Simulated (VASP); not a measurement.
# Inputs of the D2 term: 34 tests in VASP, self-consistent run

In 34 series on 29 materials only this choice changed; each option is compared with the first row's run of the same material. Wanted: energy within 2 meV/atom; pressure within 0.1 GPa.

| Inputs of the D2 term | Runs | Within half of the tolerance | Further off | No result | Median time against the first row |
|---|---|---|---|---|---|
| default | 34 | 34 | 0 | 0 | 1 |
| VDW_RADIUS = 15 | 34 | 5 | 29 | 0 | 1.01 |
| VDW_RADIUS = 25 | 34 | 30 | 4 | 0 | 0.99 |
| VDW_RADIUS = 80 | 34 | 34 | 0 | 0 | 1.02 |
| VDW_S6 = 0.6 | 34 | 2 | 32 | 0 | 1.03 |
| VDW_D = 15.0 | 34 | 0 | 34 | 0 | 1.01 |
| VDW_D = 30.0 | 34 | 0 | 34 | 0 | 1.01 |

Times are compared on one kind of processor with the same number of cores, for runs of at least five seconds.

Among the options that agree in at least nine runs of ten, no other saves much time.

Materials: As, BBrCl₂, BN, Bi₂Se₃, Bi₂Te₃, C, CF₄, CuI, GaS, HfS₂, InSe, KF, MnO₂, MoSe₂, MoS₂, MoTe₂, NaI, P, PtSe₂, PtTe₂, SnO, SnSe₂, SnS₂, Te, TiSe₂, TiTe₂, ZnO, ZnSe, ZrS₂.

Run times: 34 timed runs behind this (inputs of 2 to 8 atoms) took 52 s to 86 min of wall time each (median 4.8 min), on one MPI rank of various AMD EPYC and Intel Xeon processors. Launch command: `mpirun -np 1 vasp_std > vasp.out`. The hosts were shared, so the times are rough.
